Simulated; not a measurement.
Here is a calculation.

input.yaml

```yaml
crystal:
  lattice:
    - [0.0, 3.321058, 3.321058]
    - [3.321058, 0.0, 3.321058]
    - [3.321058, 3.321058, 0.0]
  atoms:
    - { symbol: In, position: [0.5, 0.5, 0.5] }
    - { symbol: Ti, position: [0.25, 0.25, 0.25] }
    - { symbol: Ti, position: [0.0, 0.0, 0.0] }
    - { symbol: Ti, position: [0.75, 0.75, 0.75] }
hamiltonian:
  xc: pbesol
  pseudopotentials: { kind: paw }
kpoints:
  mp_grid: { grid: [7, 7, 7] }
scf:
  occupations: { method: fermi_dirac, width: 0.05 }
output:
  forces: true
  stress: true
  eigenvalues: true
```

Potentials or basis: built-in PAW.

Command:

```bash
$ dft run input.yaml --threads 2 --pin off --max-ram 5632MiB --backend cpu --events-out ev --progress --plain --runs-dir out
```

Q: What does it give for the band gap on the k mesh?

A: None (metal or under the smearing width).

Q: What does it give for the pressure?

A: -5.3 GPa.

Caveat: the PAW data sets come from PBE, with cores solved anew for the run's functional, which leaves a small shift of forces and pressure.
